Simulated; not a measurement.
Runs of the program on AlRh. Symmetry: Pm-3m, No. 221, cubic system. Conventional cell: a = 2.977 Å, b = 2.977 Å, c = 2.977 Å, α = 90.00°, β = 90.00°, γ = 90.00°. Around Rh (site symmetry m-3m) lie 8 Al at 2.58 Å. Around Al (site symmetry m-3m) lie 8 Rh at 2.58 Å. The cell comes from a database or a generator and needn't be the stable form of this composition.

```tsv
level	gap on the mesh (eV)	pressure (GPa)	relaxed volume (Å³/atom)
PBE+D3(BJ)	none	0.0	13.07
PBE+D3(BJ)-ATM	none	0.0	(a)
PBE	none	0.0	13.51
PBE+D4	none	0.0	13.05
```

Alike in all rows: task relaxation of cell and atoms; potentials or basis built-in PAW; no spin polarisation; cell relaxed; k mesh 9 × 9 × 9; cutoff (eV) 420; smearing fermi-dirac 0.05 eV.

Question: Estimate the missing entries.

Answer: (a) 13.16.

Caveats: the plane-wave basis is chosen anew once the cell has moved, so the energies of steps on either side of that aren't comparable; pairwise dispersion overbinds metals, which lowers pressure and volume (some runs).

A k mesh can miss the band edges, and the runs leave out spin-orbit coupling on Rh.

A gap of «none» marks a metal or a gap under the smearing width.

Run times: 4 timed runs behind this (inputs of 2 atoms) needed 2.7 to 3.9 s of wall time each, on 2 threads of Intel Xeon Platinum 8259CL (Skylake/Cascade Lake). For example: PBE cell relaxation, 2.7 s; PBE+D4 cell relaxation, 3.9 s. The times give a sense of scale, and aren't a controlled comparison. The hosts were shared with other jobs. The program was a development build.
